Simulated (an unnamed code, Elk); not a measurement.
## ZnSe (F-43m): two all-electron programs compared

```
Zn Se
1.0
     0.00000    2.83380    2.83380
     2.83380    0.00000    2.83380
     2.83380    2.83380    0.00000
Zn Se
1 1
Direct
  0.00000 0.00000 0.00000
  0.75000 0.75000 0.75000
```

Cell and positions are as listed in the database, not relaxed. Both programs use PBEsol, scalar-relativistic bands, a 8×8×8 mesh for the density and a 16×16×16 mesh for the levels. Elk 11.2.3 with local patches: APW+lo, RKmax 7.5, extra and conduction local orbitals on the fine mesh. The unnamed code: LAPW with a basis error target of 1 meV/atom.

Question: Elk gives a gap of 1.159 eV and a least direct gap of 1.159 eV on the mesh. What does the unnamed code give?

Answer: 1.170 and 1.170 eV: differences of 11 and 11 meV.

Question: How do the interband spectra along x compare, as means of ε₂ over windows of 3 eV (independent particles; Gaussian lines of σ = 0.15 eV in the unnamed code, Lorentzian lines of half width 0.14 eV in Elk)?

Answer: 

```
window (eV)   Elk  unnamed  unnamed/Elk
     3 to 6  8.61    9.14        1.06
     6 to 9  5.90    5.95        1.01
    9 to 12  1.86    1.82        0.98
   12 to 15  0.77    0.74        0.95
   15 to 18  0.47    0.45        0.96
   18 to 21  0.37    0.37        0.99
   21 to 24  0.25    0.24        0.97
   24 to 27  0.19    0.18        0.98
```

Lorentzian tails move some weight between windows, most of all next to a gap or a strong peak.

Question: How do the band masses at Γ compare (mₑ, negative for holes; Cartesian directions; Elk from fits to levels on short lines; the unnamed code from band slopes)?

Answer: 

| side | direction | branch from the edge | Elk | unnamed code |
| --- | --- | --- | --- | --- |
| conduction | 100 | 1 | 0.0872 | 0.0879 |
| conduction | 110 | 1 | 0.0873 | 0.0879 |
| conduction | 111 | 1 | 0.0873 | 0.0879 |

Further branches (9) aren't compared: Elk's levels there step or bend so that two fits differ by over 2.5 %, or its lines don't pass them; those are likely the poorer matches.

Keep in mind: no spin-orbit coupling on heavy atoms; semilocal gaps are low, and what follows the gap (onsets, screening, light masses) shifts with it; filled d bands lie too high at this level, so their transitions start too early; without spin-orbit coupling, bands that meet at the valence top are not the light and heavy holes of experiment.

Cost (inputs of 2 atoms; wall time, on one thread of AMD EPYC 7571 or Arm Neoverse V1): PBEsol band structure in the unnamed code, 7.5 min. The hosts were shared with other jobs. The unnamed code was a development build.
